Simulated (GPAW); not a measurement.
Crystal: Zr2AlSi.

```
Zr Si Al
1.0
     3.84949    0.00000    0.00000
     0.00000    1.92723    5.09051
     0.00000   -1.92723    5.09051
Zr Si Al
2 1 1
Direct
  0.50000 0.85629 0.85629
  0.00000 0.14342 0.14342
  0.50000 0.57973 0.57973
  0.00000 0.42056 0.42056
```

The cell comes from a database or a generator and needn't be the stable form of this composition.

Base run:

- Program: GPAW 26.7.0
- Functional: PBEsol
- Potentials or basis: PAW data sets generated in the run's folder for this functional
- Cutoff: 600 eV
- Basis: pw
- k mesh: 6 × 6 × 6
- Occupations: fermi-dirac, width 0.05 eV
- Spin: no spin polarisation

Its results: pressure -3.4 GPa; largest force 0.094 eV/Å.

Task: The run is repeated on the same cell with these changes: functional from PBEsol to LDA; potentials or basis from PAW data sets generated in the run's folder for this functional to the program's PAW data sets (release 1.2.1) made for this functional. What comes out?

Result: Pressure -6.2 GPa; largest force 0.069 eV/Å.

Not every run made on this cell is shown here.

Wall times with 4 atoms in the input: LDA band structure, 3.8 min; PBEsol band structure, 3.8 min. They ran on one thread of Arm Neoverse V1. This isn't a like-for-like benchmark. The hosts were shared with other jobs.
